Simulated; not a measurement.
**O on a Te site in TePb**

All numbers are calculated (PBE, no spin polarisation, no spin-orbit coupling; PAW set soft_2, 420 eV, k-mesh 2×2×2 shifted by half a step), not measured.

The relaxed host crystal (Kohn–Sham gap 0.83 eV):

```cif
data_structure
_symmetry_space_group_name_H-M 'P 1'
_symmetry_Int_Tables_number 1
_cell_length_a 4.6454
_cell_length_b 4.6454
_cell_length_c 4.6454
_cell_angle_alpha 60.000
_cell_angle_beta 60.000
_cell_angle_gamma 60.000
_cell_volume 70.88
loop_
_atom_site_label
_atom_site_type_symbol
_atom_site_fract_x
_atom_site_fract_y
_atom_site_fract_z
_atom_site_occupancy
Te1 Te 0.00000 0.00000 0.00000 1
Pb1 Pb 0.50000 0.50000 0.50000 1
```

Supercell of 32 atoms, rows of the matrix [[-1,-1,3],[-1,-1,-1],[3,-1,-1]] times the cell vectors; O on a Te site at (0.000, 0.000, 0.000) in fractions of the cell above. Atoms are relaxed at the host's cell.

How does the lattice relax around the defect, and where do the electrons go?

Distances from the O atom (Å), by shell of the perfect crystal:

```
shell  perfect crystal  relaxed, charge 0
 6 Pb             3.28               2.86
```

| charge | gap of the cell on the mesh (eV) | carriers |
| --- | --- | --- |
| 0 | 0.88 | none in the bands |

On this mesh the host's own supercell has a gap of 1.69 eV.

Formation energy of the neutral defect: 0.66 eV, taking atoms from and to the elements' standard states (no corrections for gases), so it belongs to those chemical potentials alone.

Relaxed cell at charge 0:

```
TePb O_Te charge 0
1.0
     6.5696    6.5696   -6.5696
    -6.5696   -6.5696   -6.5696
    -6.5696    6.5696    6.5696
O Te Pb
1 15 16
Direct
  0.2500 0.5000 0.2500
  0.4991 0.2509 0.2500
  0.7500 0.0000 0.2500
  0.7500 0.5000 0.7500
  0.0009 0.5000 0.4991
  0.2500 0.2509 0.4991
  0.4991 0.9982 0.4991
  0.7482 0.7491 0.4991
  0.0009 0.7491 0.2500
  0.4991 0.5000 0.0009
  0.7518 0.2509 0.0009
  0.0009 0.2509 0.7518
  0.2500 0.0000 0.7500
  0.4991 0.7491 0.7482
  0.0009 0.0018 0.0009
  0.2500 0.7491 0.0009
  0.2500 0.2824 0.0324
  0.5000 0.0000 0.0000
  0.7500 0.7500 0.0000
  0.7500 0.2500 0.5000
  0.0324 0.2824 0.2500
  0.2500 0.0000 0.2500
  0.4676 0.7176 0.2500
  0.7500 0.5000 0.2500
  0.0324 0.5000 0.0324
  0.5000 0.2500 0.7500
  0.7500 0.0000 0.7500
  0.0000 0.0000 0.5000
  0.2500 0.7176 0.4676
  0.4676 0.5000 0.4676
  0.0000 0.7500 0.7500
  0.2500 0.5000 0.7500
```

Caveats: semilocal functionals make gaps too small, which shifts levels too; small supercell, so energies and levels can be off by tenths of an eV; the atoms kept the symmetry of the start, so a distorted state could lie lower; O is far smaller than the atom it replaces and is held at the site's centre by symmetry, which is probably a saddle, so distances and energy may not be the defect's.

Cost: 4 of the runs behind this (inputs of 2 to 32 atoms) took 1.1 to 44 s of wall time each, on 8 threads of Arm Neoverse V1. Among them: PBE cell relaxation (2 atoms), 1.4 s; PBE single point (32 atoms), 7.3 s; PBE relaxation (32 atoms), 44 s. Launch command: `dft run input.yaml --threads 8 --pin off --max-ram 16384MiB --backend cpu --events-out ev --progress --plain --runs-dir out`. Each time covers all that its run computed. The machines were shared with other jobs. The program was a development build.
